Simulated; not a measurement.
# NbN: relaxing cell and atoms and phonons, part 2 of 2

Aim: for NbN, 2 runs in a chain (relaxing cell and atoms and phonons).

DFT PBE, scalar-relativistic, plane waves, PAW. Earlier steps stand in the parts before.

**3. Phonons: mesh 16×16×16**

It takes the final geometry of step 2.

input.yaml

```yaml
crystal:
  lattice:
    - [0.0, 2.1512289517, 2.1512289517]
    - [2.1512289517, 0.0, 2.1512289517]
    - [2.1512289517, 2.1512289517, 0.0]
  atoms:
    - { symbol: Nb, position: [0.5, 0.5, 0.5] }
    - { symbol: "N", position: [0.0, 0.0, 0.0] }
scf:
  occupations: { method: methfessel_paxton, width: 0.1 }
output:
  forces: true
  stress: true
  eigenvalues: true
kpoints:
  mp_grid: { grid: [16, 16, 16] }
hamiltonian:
  xc: pbe
phonons:
  method: dfpt
  dielectric: false
  eigenvectors: false
  qmesh: [4, 4, 4]
  qpath:
    path:
      - [[0.0, 0.0, 0.0], [0.5, 0.0, 0.5], [0.625, 0.25, 0.625]]
      - [[0.375, 0.375, 0.75], [0.0, 0.0, 0.0], [0.5, 0.5, 0.5], [0.5, 0.25, 0.75], [0.5, 0.0, 0.5]]
    npoints: 20
```

Started as:

```bash
dft run input.yaml --threads 4 --pin off --max-ram 12288MiB --backend cpu --events-out ev --progress --plain --runs-dir out
```

Standard output, shortened:

```text
Warning: RAYON_NUM_THREADS=4 ignored (pool sized by the plan → 4); use --threads N
[...]
Pseudopotentials: kind: paw
Pseudopotential: Nb, paw, valence charge 13, recommended cutoff 420 eV (normal), Nb.paw
Pseudopotential: N, paw, valence charge 5, recommended cutoff 420 eV (normal), N.paw
Functional definition: PBE
[...]
Crystal: 2 atoms, lattice volume = 19.911 Å³
Basis set: ecut = 420 eV, 387 PW (Γ), exchange–correlation on 48×48×48 points (8 copies of the dense FFT grid, shifted against one another)
Bands: 13, of which v1, the nominal top of the filled ones, is band 9 counted from 1 (8 counted from 0)
Symmetry: 48 space group operations
k-points: 145 of 4096
[...]
SCF iter   1: F=—  HF=-4938.059365 eV  |F-HF|=—  |Δ(HF+E_count)|=         —  Δρ=2.16e-3  dr2=4.42e-4  ethr=1.77e-3  ⟨swp⟩=5.0  Hψ=22092  notcnv=0  defer=8
[...]
  q = [0.0000, -0.5000, -0.5000] (star 3, 4 solved perturbations in 1940 linear systems a pass and spin channel, the states on 621 of 4096 k-point pairs; hermiticity 1.42e-7, symmetrization 1.70e-14): -352.04 -96.51 -96.51 533.89 533.89 536.29
  q = [0.2500, -0.5000, -0.2500] (star 6, 4 solved perturbations in 3498 linear systems a pass and spin channel, the states on 1160 of 4096 k-point pairs; hermiticity 8.26e-8, symmetrization 4.48e-14): -229.22 -229.22 187.98 521.03 521.03 648.09
  sum rule: each row above includes the acoustic sum rule's correction from the zone centre's row sums; it moved no ω² by more than (1.19 cm⁻¹)²
  mesh force constants: q→R imaginary residual 9.50e-18; ASR residual 1.239e-4 → 0.000e0 eV/Å²; symmetrization residual 1.599e-14 eV/Å²
  interpolated dispersion: 122 rows × 6 modes
  density of states and harmonic sums: on the 28×28×28 q-mesh, interpolated from the force constants of a 4×4×4 supercell (no non-analytic term)
  largest difference from the sums on the solved wave vectors: F 3.68e-2 eV, S 5.55e-5 and C_V 1.86e-5 eV/K
[...]
```

It took 6.1 min on 4 threads of Intel Xeon Platinum 8259CL at 2.50GHz (Skylake/Cascade Lake), shared host; peak memory 3.1 GiB.

From phbands.tsv, interpolated from the 4×4×4 mesh, the frequencies at the labelled points (cm⁻¹; i: imaginary):

```
point                frequencies
    X   352i 96i 96i 534 534 536
    U   225i 84i 56i 520 590 592
    K   225i 84i 56i 520 590 592
    L    138 142 142 546 606 606
    W  229i 229i 188 521 521 648
```

Phonon density of states in bins of 40 cm⁻¹:

bin centre (cm⁻¹), share of modes (%) and a bar:
```
     -340        0.1 
     -300        0.4 #
     -260        0.7 #
     -220        1.5 ###
     -180        2.4 #####
     -140        3.0 ######
     -100        3.4 #######
      -60        2.2 ####
      -20        1.4 ###
       20        1.5 ###
       60        2.9 ######
      100        7.0 ##############
      140       13.7 ###########################
      180        6.7 #############
      220        3.0 ######
      260        0.0 
      300        0.0 
      340        0.0 
      380        0.0 
      420        0.0 
      460        0.0 
      500        7.4 ###############
      540       15.3 ##############################
      580       12.2 ########################
      620       13.7 ###########################
      660        1.4 ###
```

With imaginary modes the harmonic sums leave part of the spectrum out, so they are not quoted.

**4. Summary of results**

This closing draws on all 2 parts.

```
step  volume (Å³/atom)  pressure (GPa)  energy (eV)  gap on the mesh (eV)  time
   2              9.96            30.0    -4938.064                  0.00  14 s
```

```
                       quantity                                     value
highest frequency on the q mesh                                  649 cm⁻¹
      lowest mode on the q mesh  352i cm⁻¹ at q = (0.000, -0.500, -0.500)
```

In words: The structure is dynamically unstable: at q = (0.00, -0.50, -0.50) a mode is imaginary, 352i cm⁻¹, so a larger cell with that distortion lies lower.
